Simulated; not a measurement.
The system is NiO2.

```
Ni O
1.0
     1.40213    0.80952    6.97429
    -1.40213    0.80952    6.97429
     0.00000   -1.61904    6.97429
Ni O
1 2
Direct
  0.00000 0.00000 0.00000
  0.37879 0.37879 0.37879
  0.62121 0.62121 0.62121
```

The cell comes from a database or a generator and needn't be the stable form of this composition.

Base run:

- Program: an electronic-structure code
- Functional: r2SCAN
- Potentials or basis: all-electron LAPW, scalar-relativistic
- Cutoff: 439 eV (chosen from the basis error)
- Basis error allowed: 0.002 eV/atom
- k mesh: 11 × 11 × 11
- Occupations: fermi-dirac, width 0.05 eV
- Spin: collinear spin, ferromagnetic start
- Starting moments: [1.0, 0.0, 0.0] μB

Its results: band gap on the k mesh 1.78 eV, indirect (least direct gap 2.02 eV); pressure -4.2 GPa; net moment 0.00 μB per cell; largest force 0.453 eV/Å.

The run is repeated on the same cell with these changes: functional from r2SCAN to PBEsol. What comes out?

Band gap on the k mesh 1.26 eV, indirect (least direct gap 1.52 eV); pressure -3.8 GPa; net moment 0.00 μB per cell; largest force 0.504 eV/Å.

r2SCAN gives the wider gap, since meta-GGAs in the generalised Kohn-Sham scheme recover part of the derivative discontinuity.

Caveats: the starting moments weren't kept.

Wall-clock times with 3 atoms in the input: PBEsol band structure, 43 s; r2SCAN band structure, 60 s. They ran on 4 threads of Arm Neoverse V2. Launch command: `dft run input.yaml --threads 4 --pin off --max-ram 12288MiB --backend cpu --events-out ev --progress --plain --runs-dir out`. Each time covers all that its run computed. The hosts were shared, and the program was a development build.
